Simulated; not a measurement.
# Na2WO4: the band gap up the ladder of functionals

An exercise on one series of results from a longer session: the logs are not shown, and one member is left open.

The runs shown are made with an electronic-structure code. PAW datasets, plane waves. Computed at 0 K without zero-point motion; spin polarisation is off.

## Starting point

The cell was relaxed beforehand with r2SCAN.

The symmetry is Fd-3m (No. 227, cubic); conventional cell a = 9.088 Å, 13.41 Å³ an atom. Around Na lie 6 O at 2.38 Å; around W lie 4 O at 1.78 Å; around O lie 1 W at 1.78 Å and 3 Na at 2.38 Å.

The structure in full:

```cif
data_structure
_symmetry_space_group_name_H-M 'Fd-3m:1'
_symmetry_Int_Tables_number 227
_cell_length_a 9.0884
_cell_length_b 9.0884
_cell_length_c 9.0884
_cell_angle_alpha 90.000
_cell_angle_beta 90.000
_cell_angle_gamma 90.000
_cell_volume 750.70
loop_
_atom_site_label
_atom_site_type_symbol
_atom_site_symmetry_multiplicity
_atom_site_Wyckoff_symbol
_atom_site_fract_x
_atom_site_fract_y
_atom_site_fract_z
_atom_site_occupancy
Na1 Na 16 c 0.62500 0.87500 0.37500 1
W1 W 8 b 0.25000 0.75000 0.25000 1
O1 O 32 e 0.86335 0.13665 0.13665 1
```

Set-up of the first run:

input.yaml

```yaml
crystal:
  lattice:
    - [0.0, 4.5442223735, 4.5442223735]
    - [4.5442223735, 0.0, 4.5442223735]
    - [4.5442223735, 4.5442223735, 0.0]
  atoms:
    - { symbol: Na, position: [0.125, 0.625, 0.625] }
    - { symbol: Na, position: [0.625, 0.125, 0.625] }
    - { symbol: Na, position: [0.625, 0.625, 0.125] }
    - { symbol: Na, position: [0.625, 0.625, 0.625] }
    - { symbol: W, position: [0.25, 0.25, 0.25] }
    - { symbol: W, position: [0.0, 0.0, 0.0] }
    - { symbol: O, position: [0.9099532218, 0.3633489261, 0.3633489261] }
    - { symbol: O, position: [0.3633489261, 0.9099532218, 0.3633489261] }
    - { symbol: O, position: [0.3633489261, 0.3633489261, 0.9099532218] }
    - { symbol: O, position: [0.3633489261, 0.3633489261, 0.3633489261] }
    - { symbol: O, position: [0.3400467782, 0.8866510739, 0.8866510739] }
    - { symbol: O, position: [0.8866510739, 0.3400467782, 0.8866510739] }
    - { symbol: O, position: [0.8866510739, 0.8866510739, 0.3400467782] }
    - { symbol: O, position: [0.8866510739, 0.8866510739, 0.8866510739] }
kpoints:
  mp_grid: { grid: [6, 6, 6] }
  band_path:
    path:
      - [[0.0, 0.0, 0.0], [0.5, -1.962250155195e-35, 0.5], [0.625, 0.25, 0.625]]
      - [[0.375, 0.375, 0.75], [0.0, 0.0, 0.0], [0.5, 0.5, 0.5], [0.5, 0.25, 0.75], [0.5, -1.962250155195e-35, 0.5]]
    npoints: 10
hamiltonian:
  xc: pbe
scf:
  occupations: { method: fermi_dirac, width: 0.02 }
  n_extra_bands: 7
output:
  forces: true
  stress: true
  eigenvalues: true
  write_density: true
  write_potential: true
  elf: true
  volumetric_format: npy
```

Steps of the session up to this table: PBE band path; r2SCAN; HSE06; Single point with PBE+SOC; Single point with PBE0.

One table of the session follows, with a row left open; its other results are not shown here.

```
  level  gap (eV)
    PBE      5.16
 r2SCAN         ?
  HSE06      6.75
PBE+SOC      5.16
   PBE0      7.49
```

**Question.** Estimate the row for r2SCAN.

As computed: gap (eV): 5.71. In the column «gap (eV)» it lies between PBE+SOC (5.16) and HSE06 (6.75).

Meshes: PBE 6×6×6, r2SCAN 6×6×6, HSE06 4×4×4, PBE+SOC 6×6×6, PBE0 4×4×4

What this shows: The gap runs from 5.16 eV (PBE+SOC) to 7.49 eV (PBE0). Against HSE06, PBE is short by 1.59 eV, at 76 % of it, and r2SCAN 85 %. PBE0 lies 0.74 eV above HSE06, which differs from it by screening the long-range exchange. The levels disagree on whether the gap is direct.

To keep in mind: Warnings in the runs' records: stress scf threshold loose, stress exchange threshold loose.

Timing: 5 timed runs behind this (inputs of 14 atoms) took 3.7 to 68 s of wall time each (median 5.8 s), on one NVIDIA H100 GPU, with 2 threads of AMD EPYC 7R13 (Zen 3). Among them: PBE band structure, 3.7 s; r2SCAN single point, 4.2 s; PBE0 single point, 64 s; HSE06 single point, 68 s. This isn't a like-for-like benchmark. The hosts were shared, and the program was a development build.
